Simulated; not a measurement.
Cell and atoms are relaxed with the symmetry kept. Start:

```
CELL_PARAMETERS angstrom
3.82710 0.00000 0.00000
0.00000 3.82710 0.00000
0.00000 0.00000 3.82710
ATOMIC_POSITIONS crystal
In 0.00000 0.00000 0.00000
Co 0.50000 0.50000 0.00000
Co 0.50000 0.00000 0.50000
Co 0.00000 0.50000 0.50000
N 0.50000 0.50000 0.50000
```

The calculation used an electronic-structure code, DFT PBE, scalar-relativistic, plane waves, PAW.

Plane waves to 420 eV, a k mesh through Γ of 10×10×10 on the computed 5-atom cell and Gaussian smearing (0.10 eV); collinear spin from starting moments 0 0.95 0.95 0.95 0.12 μB.

Problem. What does it relax to?

Solution. The volume increases by 0.19 Å³/atom to 11.40 Å³/atom, and the energy falls by 2.0 meV/atom. The cell ends with a moment of 2.87 μB (only this magnetic start was tried). Final structure:
```
CELL_PARAMETERS angstrom
3.84863 0.00000 0.00000
0.00000 3.84863 0.00000
0.00000 0.00000 3.84863
ATOMIC_POSITIONS crystal
In 0.00000 0.00000 0.00000
Co 0.50000 0.50000 0.00000
Co 0.50000 0.00000 0.50000
Co 0.00000 0.50000 0.50000
N 0.50000 0.50000 0.50000
```

Course of the relaxation (steps run on the plane waves of an earlier cell, and the basis is chosen afresh near the end, so energy and pressure can step there; trial steps that raised the energy were taken back; energies are free energies):

```tsv
step	E − E_final (meV/atom)	P (GPa)	V (Å³/atom)
1	2.0	3.45	11.21
2	0.5	1.27	11.33
3	0.4	0.03	11.40
4	0.0	0.08	11.40
5	0.0	0.00	11.40
6	0.0	0.00	11.40
```

Moments started parallel, and an antiferromagnetic order may lie lower.

Run time: a run of the PBE cell relaxation behind this (5 atoms in its input) took 80 s (wall time) on one thread of Intel Xeon 6975P-C (Granite Rapids), with a peak memory of 0.6 GiB. Command: `dft run input.yaml --threads 1 --pin off --max-ram 2560MiB --backend cpu --events-out ev --progress --plain --runs-dir out`. The host was shared, and the program was a development build.
